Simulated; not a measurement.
# InTe (Fm-3m): equation of state

The task here is to estimate one member of a computed series from the others.

Method: DFT PBE, scalar-relativistic, plane waves, PAW.

2 further runs of the same task are left out: 1 that didn't finish, 1 set aside as unsound or not needed.

## Starting point

Symmetry: Fm-3m, No. 225, cubic system. Conventional cell: a = 6.283 Å, b = 6.283 Å, c = 6.283 Å, α = 90.00°, β = 90.00°, γ = 90.00°. Around In (site symmetry m-3m) lie 6 Te at 3.14 Å. Te (site symmetry m-3m) has 6 In at 3.14 Å as nearest neighbours.

As a file:

```
CELL_PARAMETERS angstrom
0.00000 3.14139 3.14139
3.14139 0.00000 3.14139
3.14139 3.14139 0.00000
ATOMIC_POSITIONS crystal
In 0.00000 0.00000 0.00000
Te 0.50000 0.50000 0.50000
```

This cell comes from an earlier session at PBE: 31.000 Å³/atom at 0.05 GPa, on a 10×10×10 mesh.

Volume factors to run: 0.980, 1.020, 0.960, 1.040.

Set-up of the first run:

Input file input.yaml:

```yaml
crystal:
  lattice:
    - [0.0, 3.1203075783, 3.1203075783]
    - [3.1203075783, 0.0, 3.1203075783]
    - [3.1203075783, 3.1203075783, 0.0]
  atoms:
    - { symbol: In, position: [0.0, 0.0, 0.0] }
    - { symbol: Te, position: [0.5, 0.5, 0.5] }
basis:
  ecutwfc: 420
  ecutrho_ratio: 4
kpoints:
  mp_grid: { grid: [10, 10, 10] }
hamiltonian:
  xc: pbe
scf:
  occupations: { method: gaussian, width: 0.05 }
output:
  forces: true
  stress: true
  eigenvalues: true
```

Run with:

```
$ dft run input.yaml --threads 2 --pin off --max-ram 2662MiB --backend cpu --events-out ev --progress --plain --runs-dir out
```

Among the steps run: At 0.980 of the relaxed volume; At 1.020 of the relaxed volume; At 0.960 of the relaxed volume; Scaling the volume by 1.040.

One table of the session follows, with a row left open; its other results are not shown here.

It belongs to the step «Energy and pressure against volume». 

| volume (Å³/atom) | energy (meV/atom) | pressure (GPa) |
| --- | --- | --- |
| 29.760 | 6.86 | 1.84 |
| 30.380 | ? | ? |
| 31.000 | 0.00 | 0.05 |
| 31.620 | 1.29 | -0.68 |
| 32.240 | 5.16 | -1.33 |

Estimate the missing values for volume (Å³/atom) = 30.380.

Worked estimate for «energy (meV/atom)». A straight line through the neighbours (29.760, 6.86) and (31.000, 0.00) gives 6.86 + (0.00 − 6.86) × (30.380 − 29.760) / (31.000 − 29.760) = 3.43; a parabola fitted to 3 rows on both sides gives 1.86.

The run gave: energy (meV/atom): 1.68; pressure (GPa): 0.88. In «energy (meV/atom)» the line misses by +1.75 and the parabola by +0.18.

Time and hardware: 5 of the runs behind this (PBE single point; inputs of 2 atoms) took 1.2 to 8.8 s of wall time each (median 1.3 s), on 2 threads of Arm Neoverse V2. The hosts were shared with other jobs. The program was a development build.
